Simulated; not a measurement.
The geometry is COD entry 1537671, unchecked; take it as a test cell. The listed cell was then made from it by scaling, straining or moving an atom.

An input for InTe: DFT, LDA, all-electron PAW with datasets made for the crystal, scalar-relativistic.

Command: `dft run input.yaml --threads 1 --pin off --max-ram 3072MiB --backend cpu --events-out ev --progress --plain --runs-dir out` The run took 6.7 s on 1 thread of Arm Neoverse V2 (shared host), peak memory 0.47 GiB.

```yaml
crystal:
  lattice:
    - [3.6339079815, 0.0, 0.0]
    - [0.0, 3.6339079815, 0.0]
    - [0.0, 0.0, 3.6339079815]
  atoms:
    - { symbol: In, position: [0.0, 0.0, 0.0] }
    - { symbol: Te, position: [0.5, 0.5, 0.5] }
kpoints:
  mp_grid: { grid: [10, 10, 10] }
scf:
  occupations: { method: fermi_dirac, width: 0.05 }
hamiltonian:
  xc: lda
  pseudopotentials: { kind: all_electron, datasets: crystal }
output:
  forces: true
  stress: true
  eigenvalues: true
  efg: { contact_densities: true }
```

Set-up and iterations as logged by the program (the results part is left out, to be predicted):

```
hamiltonian.pseudopotentials.datasets: crystal makes datasets for this crystal and solves the spheres of its atoms anew in each pass: cutoff 260.0 eV, the density's 1040.0 eV; for an error of 0.50 meV an atom under PBE, 1.0 meV for the cell; an energy difference from a run of another recipe may be off by several times the error for the cell, under r2SCAN by more, where some 0.1 meV an atom stays at smaller errors; In in spheres of 1.376 Å, 13 of its electrons in bands; Te in spheres of 1.376 Å, 6 of its electrons in bands, 10 on its site; only band paths and densities of states list, in semicore columns, the levels of the semicore shells that are solved separately: 4d of Te
Engine: dft
Pseudopotentials: kind: all_electron
Pseudopotential: In, paw, valence charge 13, recommended cutoff 260 eV (normal), Koelling and Harmon's equation, gaussian nucleus
Pseudopotential: Te, paw, valence charge 16, recommended cutoff 260 eV (normal), Koelling and Harmon's equation, gaussian nucleus
Functional definition: SPW92
  exchange = slater_x
  correlation = pw_c
Crystal: 2 atoms, lattice volume = 47.987 Å³
Basis set: ecut = 260 eV, 461 PW (Γ)
Bands: 14, of which v1, the nominal top of the filled ones, is band 10 counted from 1 (9 counted from 0)
Symmetry: 48 space group operations
Space group: Pm-3m (ITA 221), of the structure as read, at distance tolerance 3.6e-5 Å
k-points: 56 of 1000
Non-local potential: In, projectors of the file, l = 0: 1, l = 1: 1, l = 2: 2
Non-local potential: Te, projectors of the file, l = 0: 1, l = 1: 1
PAW form: soft (Blöchl's): semilocal exchange-correlation on the pseudo side does not see the compensation charge
PAW one-centre angular grid: In, 590 points (default); XC on its mesh's 1869 points in the sphere
PAW one-centre angular grid: Te, 110 points (default); XC on its mesh's 1857 points in the sphere
Initial density: superposition of atomic densities (neutral atoms: chi_scale 0, normalization atom)
Initial wavefunctions: pseudopotential atomic-orbital guess
Functional: x = slater, c = lda
iter 1 solved again at ethr=1.60e-3 eV; its pass at ethr=1.00e-1 eV (dr2=3.04e-1 eV) is discarded
SCF iter   1: F=—  HF=-344637.400943 eV  |F-HF|=—  |Δ(HF+E_count)|=         —  Δρ=1.52e-2  dr2=2.34e-1  ethr=1.60e-3  ⟨swp⟩=4.4  Hψ=4781  notcnv=0
SCF iter   2: F=—  HF=-344637.335646 eV  |F-HF|=—  |Δ(HF+E_count)|=   6.53e-2  Δρ=8.83e-3  dr2=7.44e-2  ethr=1.23e-3  ⟨swp⟩=2.8  Hψ=1633  notcnv=0  defer=2
iter 3 solved again at ethr=3.92e-6 eV; its pass at ethr=3.91e-4 eV (dr2=7.45e-4 eV) is discarded
SCF iter   3: F=—  HF=-344637.298368 eV  |F-HF|=—  |Δ(HF+E_count)|=   3.73e-2  Δρ=1.46e-3  dr2=7.94e-4  ethr=3.92e-6  ⟨swp⟩=3.0  Hψ=3611  notcnv=0
SCF iter   4: F=—  HF=-344637.297917 eV  |F-HF|=—  |Δ(HF+E_count)|=   4.51e-4  Δρ=5.06e-4  dr2=9.35e-5  ethr=3.92e-6  ⟨swp⟩=3.0  Hψ=1760  notcnv=0
SCF iter   5: F=—  HF=-344637.297989 eV  |F-HF|=—  |Δ(HF+E_count)|=   7.30e-5  Δρ=2.34e-4  dr2=5.88e-5  ethr=4.92e-7  ⟨swp⟩=3.0  Hψ=2215  notcnv=0
SCF iter   6: F=—  HF=-344637.297972 eV  |F-HF|=—  |Δ(HF+E_count)|=   1.77e-5  Δρ=6.82e-5  dr2=3.92e-6  ethr=3.10e-7  ⟨swp⟩=3.0  Hψ=1561  notcnv=0
SCF iter   7: F=—  HF=-344637.297971 eV  |F-HF|=—  |Δ(HF+E_count)|=   1.14e-6  Δρ=1.13e-5  dr2=4.97e-8  ethr=2.06e-8  ⟨swp⟩=3.0  Hψ=1492  notcnv=0
SCF iter   8: F=-344637.297971 eV  HF=-344637.297971 eV  |F-HF|=1.28e-9  |Δ(HF+E_count)|=   1.40e-9  Δρ=1.14e-6  dr2=5.22e-10  ethr=2.61e-10  ⟨swp⟩=3.0  Hψ=1860  notcnv=0
```

What pressure will this run report?

6.53 GPa (positive in compression).
